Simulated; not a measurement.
**Energy ranking of Li structures**

Theory: DFT PBE, scalar-relativistic, plane waves, PAW. All cells share a 420 eV cutoff and Γ-centred k meshes spaced at most 0.3 Å⁻¹ (0.19 for metals, 2π included).

All energies are static (0 K, no zero-point motion). Larger cells and other orderings weren't all tried, so the list isn't exhaustive. The k mesh leaves about 4 meV/atom of noise in metals. No run is spin-polarised.

| # | started from | space group | atoms | V (Å³/atom) | ΔE (meV/atom) | gap on mesh (eV) | rattle test |
| --- | --- | --- | --- | --- | --- | --- | --- |
| 1 | database cell | Fm-3m (No. 225) | 1 | 20.2 | 0 | 0.00 | returns |
| 2 | sites of a reported C cell, changed | R-3m (No. 166) | 4 | 20.2 | 1 | 0.00 | - |
| 3 | iodine type, changed | I4/mmm (No. 139) | 1 | 20.2 | 2 | 0.00 | - |
| 4 | database cell | P6_3/mmc (No. 194) | 2 | 20.2 | 2 | 0.00 | - |
| 5 | database cell | P6_3/mmc (No. 194) | 4 | 20.2 | 3 | 0.00 | - |
| 6 | database cell | R-3m (No. 166) | 3 | 20.2 | 3 | 0.00 | - |
| 7 | database cell | Im-3m (No. 229) | 1 | 20.2 | 3 | 0.00 | returns |
| 8 | sites of a reported Ga cell, changed | Fddd (No. 70) | 2 | 20.2 | 11 | 0.00 | - |
| 9 | omega type | P6/mmm (No. 191) | 3 | 20.3 | 14 | 0.00 | falls lower |
| 10 | beta-tungsten (A15) type | Pm-3n (No. 223) | 8 | 20.3 | 19 | 0.00 | returns |
| 11 | sites of a reported O cell, changed | P6_3/mmc (No. 194) | 4 | 20.4 | 36 | 0.00 | - |
| 12 | sites of a reported O cell, changed | R-3m (No. 166) | 2 | 20.3 | 37 | 0.00 | - |
| 13 | sites of a reported Ga cell | Cmcm (No. 63) | 2 | 20.3 | 39 | 0.00 | - |
| 14 | alpha-gallium type, changed | Fmmm (No. 69) | 2 | 20.3 | 40 | 0.00 | - |
| 15 | database cell | Pmma (No. 51) | 6 | 20.4 | 45 | 0.00 | - |
| 16 | simple hexagonal type | P6/mmm (No. 191) | 1 | 20.3 | 69 | 0.00 | - |
| 17 | beta-tin type | I4_1/amd (No. 141) | 2 | 20.3 | 76 | 0.00 | - |
| 18 | simple cubic type | Pm-3m (No. 221) | 1 | 20.4 | 122 | 0.00 | - |
| 19 | a random cell | P-62m (No. 189) | 5 | 20.7 | 123 | 0.00 | - |
| 20 | sites of a reported K cell, changed | P4/mmm (No. 123) | 5 | 22.5 | 169 | 0.00 | - |
| 21 | a random cell | P6_422 (No. 181) | 3 | 25.4 | 181 | 0.00 | - |
| 22 | alpha-boron type, changed | R-3m (No. 166) | 12 | 24.0 | 205 | 0.00 | - |
| 23 | diamond type | Fd-3m (No. 227) | 2 | 25.6 | 518 | 0.00 | - |

The first two are tied within the noise. The first: Space group Fm-3m (No. 225), cubic, a = 4.323 Å. Li is coordinated by 12 Li at 3.06 Å.

```xyz
1
Lattice="0.0000 2.1614 2.1614 2.1614 0.0000 2.1614 2.1614 2.1614 0.0000" Properties=species:S:1:pos:R:3 pbc="T T T"
Li    0.0000    0.0000    0.0000
```

The second: Space group R-3m (No. 166), trigonal, a = 3.054 Å, c = 30.020 Å. Li on Wyckoff site c (2 atoms of the primitive cell) has 12 Li at 3.05–3.06 Å; Li on Wyckoff site c (2 atoms of the primitive cell) is coordinated by 12 Li at 3.05–3.06 Å.

Timing: 40 of the runs behind this (PBE cell relaxation) needed 0.67 s to 5.8 min of wall time each (median 40 s), on 1 to 4 threads of various AMD EPYC, Arm Neoverse and Intel Xeon processors (where recorded). Some hosts were shared with other jobs. The program was a development build.
